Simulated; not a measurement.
**Pressure against volume: ZrPt**

```
CELL_PARAMETERS angstrom
3.36011 0.00000 0.00000
0.00000 3.36011 0.00000
0.00000 0.00000 3.36011
ATOMIC_POSITIONS crystal
Zr 0.50000 0.50000 0.50000
Pt 0.00000 0.00000 0.00000
```

Structure from Materials Project entry mp-11554 (possibly hypothetical), not relaxed further.

Spin–orbit coupling is left out, though it moves levels of the heavy atoms by tenths of an eV or more.

All numbers are computed: DFT, PBE, all-electron LAPW, scalar-relativistic; DFT, PBE, PAW with the program's default frozen-core files, scalar-relativistic.

For LAPW: a Γ-centred 10×10×10 k mesh, Fermi–Dirac smearing of 0.05 eV, basis error target 1 meV/atom, no spin polarisation. PAW takes a cutoff of 420 eV at this cell. The runs share mesh, smearing and spin set-up. Plane-wave (PAW) pressures include the program's estimate of the Pulay term.

The cell above is scaled evenly, with fractional coordinates and shape held.

```
V/V(cell)  V (Å³/atom)  P, LAPW (GPa)  P, PAW (GPa)  free energy over the lowest listed, PAW (meV/atom)
   0.9600       18.210           6.51          6.50                                                12.9
   0.9800       18.589           2.65          2.65                                                 2.1
   1.0000       18.968          -0.81         -0.81                                                 0.0
   1.0200       19.348          -3.91         -3.91                                                 5.7
   1.0400       19.727          -6.69         -6.70                                                18.3
```

Question: What do Birch–Murnaghan fits to the pressures give?

Answer: LAPW: V0 = 18.88 Å³/atom, B0 = 167 GPa, B0′ = 4.4; PAW: V0 = 18.88 Å³/atom, B0 = 167 GPa, B0′ = 4.4.

PAW's V0 lies 0.00 % from the all-electron value and its B0 0.0 %. Symmetry fixes shape and coordinates here, so this is the relaxed modulus.

Timing: 10 timed runs behind this (inputs of 2 atoms) needed 4 to 38 s of wall time each (median 19 s), on one thread of Arm Neoverse V2. Launch command: `dft run input.yaml --threads 1 --pin off --max-ram 2048MiB --backend cpu --events-out ev --progress --plain --runs-dir out`. The hosts were shared with other jobs. The program was a development build.
